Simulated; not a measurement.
**Mg: experiment and calculation**

**Experimental background.**

“Thermoelastic equation of state and melting of Mg metal at high pressure and high temperature”, 2019, arxiv:1909.00645 quotes, for a powder of Mg at 300 K: lattice constant a 3.209 ± 0.002 Å; lattice constant c 5.211 ± 0.003 Å; bulk modulus 32.5 ± 0.4 GPa.

How close the calculation comes is told below.

Computed with DFT PBE, scalar-relativistic, plane waves, PAW.

Plane waves to 420 eV, a k mesh through Γ of 15×15×8 on the computed 2-atom cell and Gaussian smearing (0.10 eV); no spin polarisation.

Relaxed structure, symmetry kept:

```cif
data_structure
_symmetry_space_group_name_H-M 'P6_3/mmc'
_symmetry_Int_Tables_number 194
_cell_length_a 3.2101
_cell_length_b 3.2101
_cell_length_c 5.1379
_cell_angle_alpha 90.000
_cell_angle_beta 90.000
_cell_angle_gamma 120.000
_cell_volume 45.85
loop_
_atom_site_label
_atom_site_type_symbol
_atom_site_symmetry_multiplicity
_atom_site_Wyckoff_symbol
_atom_site_fract_x
_atom_site_fract_y
_atom_site_fract_z
_atom_site_occupancy
Mg1 Mg 2 c 0.33333 0.66667 0.25000 1
```

| Item | Value |
| --- | --- |
| Space group | P6_3/mmc (No. 194) |
| Volume per atom | 22.93 Å³ |
| Formation energy from the elements' standard states (uncorrected) | -0.001 eV/atom |
| Kohn–Sham band gap | none (metal) |
| Density of states at the Fermi level | 0.86 states/eV per cell |
| Bulk modulus | 36 GPa |
| Its pressure derivative | 4.0 |
| Bader charges (e) | Mg (2 in the cell) 0.00 |

Against the measured lattice constant a of Mg, 3.209 Å (300 K; powder; quoted in the paper above), the calculated 3.210 Å is off by 0.0 %. Against the measured lattice constant c of Mg, 5.211 Å (300 K; powder; quoted in the paper above), the calculated 5.138 Å is off by -1.4 %. 2 values of this kind are on record (5.211 to 5.213 Å); this one was drawn at random, those with a stated uncertainty first. The calculation is for 0 K without zero-point motion. Against the measured bulk modulus of Mg, 32.5 GPa (300 K; powder; quoted in the paper above), the calculated 36 GPa is off by +10.5 %.

Time and hardware: 7 of the runs behind this (inputs of 2 atoms) needed 5.3 to 20 s of wall time each (median 8.3 s), on one thread of Arm Neoverse V1 (where recorded). For example: PBE fixed-volume relaxation (4 runs), 8 to 8.3 s each; PBE cell relaxation, 15 s; PBE single point, 20 s. Launch command of the longest: `dft run input.yaml --threads 1 --pin off --max-ram 2560MiB --backend cpu --events-out ev --progress --plain --runs-dir out`. This isn't a like-for-like benchmark. Some hosts were shared, so the times are rough. The program was a development build.
